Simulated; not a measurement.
BaP2Rh2:

```xyz
5
Lattice="-1.9750 1.9750 6.3954 1.9750 -1.9750 6.3954 1.9750 1.9750 -6.3954" Properties=species:S:1:pos:R:3 pbc="T T T"
Ba    0.0000    0.0000    0.0000
Rh    1.9750    0.0000    3.1977
Rh    0.0000    1.9750    3.1977
P     0.0000    0.0000    4.4649
P     0.0000    0.0000    8.3260
```

The cell is a database's computed one.

| Quantity | Value |
| --- | --- |
| Program | unnamed code |
| Task | relaxation of cell and atoms |
| Functional | RPBE |
| Potentials or basis | built-in PAW |
| Cutoff | 420 eV (not typed: the program's choice for these potentials) |
| k mesh | 9 × 9 × 9 |
| Occupations | fermi-dirac, width 0.05 eV |
| Spin | no spin polarisation |

At the start: volume 19.96 Å³/atom.

Problem. How do energy, volume and symmetry change on relaxing?

Solution. It ends after 4 steps and the volume is 20.55 Å³/atom (+3.0 %); space group I4/mmm (No. 139, to 0.05 Å).

The path:
```csv
step,energy change (eV),largest force (eV/Å),volume (Å³)
1,0.0000,0.4893,99.79
2,-0.0370,0.1568,103.22
3,-0.0394,0.0003,102.77
4,-0.0403,0.0000,102.77
```

Final structure:
```yaml
crystal:
  lattice:
    - [-1.99902, 1.99902, 6.42965]
    - [1.99902, -1.99902, 6.42965]
    - [1.99902, 1.99902, -6.42965]
  atoms:
    - { symbol: Ba, position: [0.00000, 0.00000, 0.00000] }
    - { symbol: Rh, position: [0.25000, 0.75000, 0.50000] }
    - { symbol: Rh, position: [0.75000, 0.25000, 0.50000] }
    - { symbol: P, position: [0.34972, 0.34972, 0.00000] }
    - { symbol: P, position: [0.65028, 0.65028, 0.00000] }
```

Caveat: the plane-wave basis is chosen anew once the cell has moved, so the energies of steps on either side of that aren't comparable; the PAW data sets come from PBE, with cores solved anew for the run's functional, which leaves a small shift of forces and pressure.

The RPBE cell relaxation behind this (5 atoms in its input) took 8.2 s (wall time) on 2 threads of AMD EPYC 9R45 (Zen 5), with a peak memory of 0.59 GiB. Command: `dft run input.yaml --threads 2 --pin off --max-ram 5632MiB --backend cpu --events-out ev --progress --plain --runs-dir out`. The host was shared, so the time is rough. The program was a development build.
